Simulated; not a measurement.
Crystal: Cu3Ge.

```
CELL_PARAMETERS angstrom
2.72837 0.00000 0.00000
-1.36419 2.36284 0.00000
0.00000 0.00000 8.26948
ATOMIC_POSITIONS crystal
Ge 0.00000 0.00000 0.00000
Cu 0.66667 0.33333 0.25769
Cu 0.66667 0.33333 0.74231
Cu 0.00000 0.00000 0.50000
```

The cell comes from a database or a generator and needn't be the stable form of this composition.

Base run:

* Program: an electronic-structure code
* Functional: PBEsol
* Potentials or basis: all-electron LAPW, scalar-relativistic
* Cutoff: 297 eV
* Density cutoff: 1187 eV
* Basis error allowed: 0.001 eV/atom
* k mesh: 11 × 11 × 4
* Occupations: fermi-dirac, width 0.05 eV
* Spin: no spin polarisation

Its results: pressure -5.6 GPa; largest force 0.036 eV/Å.

Problem. The run is repeated on the same cell with these changes: functional from PBEsol to LDA; basis error allowed from 0.001 eV/atom to 0.002 eV/atom. What comes out?

Solution. Pressure -10.1 GPa; largest force 0.118 eV/Å.

Not every run made on this cell is shown here.

Wall times with 4 atoms in the input: PBEsol single point, 43 s on 2 threads of Arm Neoverse V2; LDA band structure, 1.7 min on 2 threads of Intel Xeon at 2.5 GHz (Skylake/Cascade Lake). Each time covers all that its run computed. The hosts were shared, so the times are rough. The program was a development build.
